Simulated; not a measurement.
## In2Pt: do energies and stresses tell the same story?

Computed with an electronic-structure code, DFT PBE, scalar-relativistic, plane waves, PAW.

Cutoff 420 eV; k points 12×12×12 on the computed 3-atom cell (Γ-centred); Gaussian smearing, width 0.10 eV; no spin polarisation.

Relaxed cell: Fm-3m, a = 6.477 Å, b = 6.477 Å, c = 6.477 Å, α = 90.00°, β = 90.00°, γ = 90.00°, 3 atoms in the primitive cell. Whether it is the stable form of this composition wasn't checked.

Energies at zero smearing and pressures from the stress tensor, at volumes with shape and atoms relaxed:
```tsv
V (Å³/atom)	E − E(first) (meV/atom)	P (GPa)
19.924	0.00	16.41
20.603	-57.98	11.08
21.283	-95.39	6.66
21.962	-115.68	3.00
22.641	-121.74	-0.02
23.320	-116.10	-2.49
24.000	-101.03	-4.48
24.905	-69.43	-6.55
```

Question: Check P = −dE/dV between neighbouring volumes, and get the bulk modulus from the pressures alone.

Answer: With 1 eV/Å³ = 160.2 GPa:
```
middle V (Å³/atom)  −ΔE/ΔV (GPa) mean P (GPa)
            20.264        13.676        13.742
            20.943         8.824         8.870
            21.622         4.786         4.831
            22.302         1.429         1.492
            22.981        -1.329        -1.251
            23.660        -3.556        -3.484
            24.452        -5.589        -5.517
```

The two differ by 0.08 GPa at most. The mean of two end pressures misses the average over a step by about ΔV² P″/12, up to 0.08 GPa here; with that taken off 0.04 GPa remains. The stress is the derivative of the free energy, not of the energy at zero smearing, and with free energies 0.01 GPa remains. Around V = 22.641 Å³/atom, the two neighbours give B = −V ΔP/ΔV = 22.641 × 5.49 / 1.358 = 91.4 GPa, against B0 = 90.8 GPa from the Birch–Murnaghan fit of the energies.

Spin–orbit coupling is left out, which can shift energies with elements as heavy as these.

Wall-clock times with 3 atoms in the input, where recorded: PBE single point (8 runs), 4.7 to 38 s each; PBE cell relaxation, 37 s. They ran on one thread of Arm Neoverse V2. Launch command: `dft run input.yaml --threads 1 --pin off --max-ram 2560MiB --backend cpu --events-out ev --progress --plain --runs-dir out`. The times give a sense of scale, and aren't a controlled comparison. The hosts were shared with other jobs. The program was a development build.
